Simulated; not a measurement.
KCl: stiffness from a series of strains

```yaml
crystal:
  lattice:
    - [3.63400, 0.00000, 0.00000]
    - [0.00000, 3.63400, 0.00000]
    - [0.00000, 0.00000, 3.63400]
  atoms:
    - { symbol: K, position: [0.00000, 0.00000, 0.00000] }
    - { symbol: Cl, position: [0.50000, 0.50000, 0.50000] }
```

Atoms are numbered in the order listed.

The cell is COD entry 1000050, as deposited and not checked against the literature; nothing was relaxed.

The calculation used DFT, PBEsol, all-electron LAPW, scalar-relativistic.

Sampling and basis: a Γ-centred 7×7×7 k mesh, Fermi–Dirac smearing of 0.01 eV, basis error target 1 meV/atom, no spin polarisation.

The strain is applied along the Cartesian axes of the cell as listed (γ is the engineering shear, twice εxy = εyz = εzx). Fractional coordinates are held (clamped ions).

σ is the change of stress from the unstrained cell, whose pressure is 2.28 GPa (positive in compression); in σ tension is positive, so slopes are stress–strain coefficients at that pressure.

Only quantities that a quadratic follows smoothly over the whole series are listed; rougher ones are left out.

```
      γ  σxy (GPa)
-0.0200      -0.31
 0.0000       0.00
 0.0100       0.12
 0.0200       0.23
```

Task: Fit the series and read off the stiffness at zero strain.

Result: Least-squares fits y = p0 + p1 x + p2 x² to the rows give σxy (GPa): p1 = 13.5, p2 = -95. So C44 (clamped ions) = 13 GPa.

Task: One run, at γ = -0.0100, is withheld. Predict its row.

Result: The fits give -0.15; the run gave -0.14.

Time and hardware: 5 timed runs behind this (inputs of 2 atoms) took 5 to 5.9 s of wall time each (median 5.5 s), on one thread of Arm Neoverse V1 or Intel Xeon Platinum 8375C (Ice Lake). Launch command: `dft run input.yaml --threads 1 --pin off --max-ram 3072MiB --backend cpu --events-out ev --progress --plain --runs-dir out`. The hosts were shared with other jobs. The program was a development build.
